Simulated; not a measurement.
Input, command and steps of a relaxation.

```yaml
crystal:
  lattice:
    - [3.1574200603, 0.0, 0.0]
    - [-1.5787100301, 2.7344059826, 0.0]
    - [0.0, 0.0, 4.856693]
  atoms:
    - { symbol: Nb, position: [0.66666667, 0.33333333, 0.25242] }
    - { symbol: Nb, position: [0.33333333, 0.66666667, 0.74758] }
    - { symbol: "N", position: [0.0, 0.0, 0.5] }
basis:
  ecutwfc: 420
kpoints:
  mp_grid: { grid: [18, 18, 10] }
hamiltonian:
  xc: pbe
scf:
  occupations: { method: gaussian, width: 0.1 }
output:
  forces: true
  stress: true
  eigenvalues: true
relax:
  adjacent_minimum: "off"
  f_tol: 0.005
  max_steps: 80
  cell: { stress_tol: 0.05 }
```

```bash
dft run input.yaml --threads 1 --pin off --max-ram 2560MiB --backend cpu --events-out ev --progress --plain --runs-dir out
```

Level of theory: DFT PBE, scalar-relativistic, plane waves, PAW.

Of 6 frames 6 are shown, positions in Å and forces in eV/Å; the SCF threshold varies from step to step. Steps run on the plane waves of an earlier cell, with a Pulay correction in the pressure. The basis is chosen afresh for the last frame, the zero of the energies, and at times for earlier ones too; energy and pressure step there, also at an unchanged geometry. The mark taken_back stands on steps that the optimiser undid.

```xyz
3
Lattice="3.1574 0.0000 0.0000 -1.5787 2.7344 0.0000 0.0000 0.0000 4.8567" Properties=species:S:1:pos:R:3:forces:R:3 pbc="T T T" step=1 free_energy_over_end_meV_per_atom=2.32 pressure_GPa=-3.37
Nb    1.5787    0.9115    1.2259    0.0000    0.0000    0.2235
Nb    0.0000    1.8229    3.6308    0.0000    0.0000   -0.2235
N     0.0000    0.0000    2.4283    0.0000    0.0000    0.0000
3
Lattice="3.1230 0.0000 0.0000 -1.5615 2.7046 0.0000 0.0000 0.0000 4.8251" Properties=species:S:1:pos:R:3:forces:R:3 pbc="T T T" step=2 free_energy_over_end_meV_per_atom=2.46 pressure_GPa=3.49 taken_back
Nb    1.5615    0.9015    1.2107    0.0000    0.0000    0.1601
Nb    0.0000    1.8031    3.6144    0.0000    0.0000   -0.1601
N     0.0000    0.0000    2.4125    0.0000    0.0000    0.0000
3
Lattice="3.1406 0.0000 0.0000 -1.5703 2.7199 0.0000 0.0000 0.0000 4.8544" Properties=species:S:1:pos:R:3:forces:R:3 pbc="T T T" step=3 free_energy_over_end_meV_per_atom=-0.11 pressure_GPa=-0.43
Nb    1.5703    0.9066    1.2284    0.0000    0.0000    0.0507
Nb    0.0000    1.8132    3.6260    0.0000    0.0000   -0.0507
N     0.0000    0.0000    2.4272    0.0000    0.0000    0.0000
3
Lattice="3.1404 0.0000 0.0000 -1.5702 2.7197 0.0000 0.0000 0.0000 4.8475" Properties=species:S:1:pos:R:3:forces:R:3 pbc="T T T" step=4 free_energy_over_end_meV_per_atom=-0.22 pressure_GPa=0.02
Nb    1.5702    0.9066    1.2276    0.0000    0.0000    0.0236
Nb    0.0000    1.8131    3.6199    0.0000    0.0000   -0.0236
N     0.0000    0.0000    2.4238    0.0000    0.0000    0.0000
3
Lattice="3.1417 0.0000 0.0000 -1.5709 2.7208 0.0000 0.0000 0.0000 4.8453" Properties=species:S:1:pos:R:3:forces:R:3 pbc="T T T" step=5 free_energy_over_end_meV_per_atom=-0.22 pressure_GPa=0.00
Nb    1.5709    0.9069    1.2284    0.0000    0.0000    0.0003
Nb    0.0000    1.8139    3.6169    0.0000    0.0000   -0.0003
N     0.0000    0.0000    2.4226    0.0000    0.0000    0.0000
3
Lattice="3.1417 0.0000 0.0000 -1.5709 2.7208 0.0000 0.0000 0.0000 4.8453" Properties=species:S:1:pos:R:3:forces:R:3 pbc="T T T" step=6 free_energy_over_end_meV_per_atom=0.00 pressure_GPa=-0.02
Nb    1.5709    0.9069    1.2284    0.0000    0.0000    0.0002
Nb    0.0000    1.8139    3.6169    0.0000    0.0000   -0.0002
N     0.0000    0.0000    2.4226    0.0000    0.0000    0.0000
```

The run took 110 s on 1 thread of Intel(R) Xeon(R) Processor @ 2.70GHz, on a shared host, peak memory 0.57 GiB.